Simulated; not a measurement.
The system is CsCaF3.

```xyz
5
Lattice="4.5205 0.0000 0.0000 0.0000 4.5205 0.0000 0.0000 0.0000 4.5205" Properties=species:S:1:pos:R:3 pbc="T T T"
Cs    0.0000    0.0000    0.0000
Ca    2.2603    2.2603    2.2603
F     2.2603    2.2603    0.0000
F     2.2603    0.0000    2.2603
F     0.0000    2.2603    2.2603
```

The cell comes from a database or a generator and needn't be the stable form of this composition.

Program: an electronic-structure code. Alike in all runs: task band structure; potentials or basis built-in PAW; no spin polarisation; cell as given; k mesh 6 × 6 × 6; smearing fermi-dirac 0.05 eV.

Question: Order these runs on this cell by their band gap on the k mesh, lowest first.
A. level PBEsol; cutoff (eV) 420
B. level LDA; cutoff (eV) 420
C. level r2SCAN; cutoff (eV) 500

Answer: B (6.83 eV), A (6.98 eV), C (8.03 eV).

Caveats: spin-orbit coupling is left out, which moves the levels of the heavy elements.

Runs at the PBE level aren't shown here.

Wall-clock times with 5 atoms in the input: PBEsol band structure, 1.4 s; LDA band structure, 1.8 s; r2SCAN band structure, 3.1 s. They ran on 2 threads of AMD EPYC 9R45 (Zen 5). Each time covers all that its run computed. The hosts were shared, and the program was a development build.
